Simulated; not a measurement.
# SiO₂ (P3_121), an elastic constant from a strain scan

Method: DFT PBE, scalar-relativistic, plane waves, PAW. The runs took a 420 eV cutoff, a Γ-centred 6×6×4 mesh and Gaussian smearing (0.05 eV). No spin polarisation. Energies are free energies at this smearing, counted from the undisturbed cell; pressure is positive in compression.

The undisturbed cell (relaxed at this level):

```xyz
9
Lattice="4.3460 -2.5090 0.0001 4.3460 2.5090 0.0001 0.0001 0.0000 5.5073" Properties=species:S:1:pos:R:3 pbc="T T T"
Si    2.0698   -1.1943    0.9179
Si    4.3461   -0.1188    2.7538
Si    6.6223   -1.1943    4.5896
O     3.6587    0.8267    3.8873
O     5.4597   -1.0721    3.4561
O     3.2324   -1.0721    2.0514
O     1.8011    0.2470    0.2160
O     5.0334    0.8267    1.6203
O     6.8910    0.2470    5.2916
```

The cell is strained by ε times the Voigt pattern (0, 1, 0, 0, 0, 0) (xx, yy, zz, yz, xz, xy; engineering shear) with fractional coordinates fixed. The cell holds 9 atoms in V0 = 120.11 Å³. The stress column is τ = (1/V0) dE/dε, got from the stress tensor σ (compression positive) at each point as −det(1 + εP) σ : P(1 + εP)⁻¹, with P the pattern as a tensor.

```csv
ε,ΔE (meV/atom),τ (GPa)
-0.0200,5.451,-6.571
-0.0150,3.055,-4.882
-0.0100,1.371,-3.231
-0.0050,0.352,-1.620
0.0000,0.000,-0.045
0.0050,0.279,1.490
0.0100,1.223,2.991
0.0150,2.773,4.457
0.0175,3.784,5.177
0.0200,?,?
```

Which combination of elastic constants does this scan measure, and how large is it?

For small ε, τ = τ0 + Kε with K = pᵀCp, which for this pattern is C22 in the Cartesian frame shown. The parabola through τ at ε = -0.0050, 0 and 0.0050 has slope K = 311 GPa at zero. The energies per cell, E = NΔE, of the same two points give K = 2[E(ε₊)/ε₊ − E(ε₋)/ε₋]/[(ε₊ − ε₋)V0] = 303 GPa, in agreement. These are clamped-ion values.

Predict the withheld row at ε = 0.0200 from the harmonic law, and compare.

ΔE = V0(τ0 ε + Kε²/2)/N = 5.106 meV/atom and τ = 6.17 GPa. The calculation gives 4.931 meV/atom and 5.89 GPa, a miss of 3.4 % of the harmonic energy, so the harmonic law still holds here.

Forces appear on the atoms along this scan, and letting them relax would lower the energy and soften the response.

Cost: 10 runs of about 2.5 core-minutes in all, on Arm Neoverse V2 (shared hosts).